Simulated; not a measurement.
TiPd: band structure with PBE

The system is TiPd.

```
CELL_PARAMETERS angstrom
3.18000 0.00000 0.00000
0.00000 3.18000 0.00000
0.00000 0.00000 3.18000
ATOMIC_POSITIONS crystal
Pd 0.00000 0.00000 0.00000
Ti 0.50000 0.50000 0.50000
```

```json
{"Program": "unnamed code", "Task": "band structure", "Functional": "PBE", "Potentials or basis": "built-in PAW", "Cutoff": "420 eV (not typed: the program's choice for these potentials)", "k mesh": "6 × 6 × 6", "Occupations": "fermi-dirac, width 0.05 eV", "Spin": "spin-orbit coupling, no magnetisation", "Path": "[[\"G\", \"X\", \"M\", \"G\", \"R\", \"X\"], [\"M\", \"R\"]]", "Points for each segment of the path": "14"}
```

```yaml
Pressure: -0.9 GPa
Band_gap_on_the_k_mesh: none (metal or under the smearing width)
```

Levels at the corners of the path, in eV from the Fermi level:
| point | band 26 | band 27 | band 28 | band 29 | band 30 | band 31 | band 32 | band 33 | band 34 | band 35 |
| --- | --- | --- | --- | --- | --- | --- | --- | --- | --- | --- |
| Γ | -3.18 | -2.92 | -2.92 | 0.40 | 0.40 | 0.40 | 0.40 | 2.04 | 2.04 | 2.04 |
| X | -3.32 | -2.68 | -2.68 | -0.89 | -0.89 | -0.64 | -0.64 | 0.30 | 0.30 | 0.35 |
| M | -2.03 | -0.80 | -0.80 | 0.31 | 0.31 | 0.48 | 0.48 | 0.82 | 0.82 | 2.08 |
| Γ | -3.18 | -2.92 | -2.92 | 0.40 | 0.40 | 0.40 | 0.40 | 2.04 | 2.04 | 2.04 |
| R | -1.98 | -1.83 | -1.83 | -1.67 | -1.67 | -1.67 | -1.67 | 2.28 | 2.28 | 2.28 |
| X | -3.32 | -2.68 | -2.68 | -0.89 | -0.89 | -0.64 | -0.64 | 0.30 | 0.30 | 0.35 |
| M | -2.03 | -0.80 | -0.80 | 0.31 | 0.31 | 0.48 | 0.48 | 0.82 | 0.82 | 2.08 |
| R | -1.98 | -1.83 | -1.83 | -1.67 | -1.67 | -1.67 | -1.67 | 2.28 | 2.28 | 2.28 |

Run time: 6.9 s on 2 threads of Intel(R) Xeon(R) Platinum 8259CL CPU @ 2.50GHz (Skylake/Cascade Lake), with other jobs on the host, peak memory 0.5 GiB.
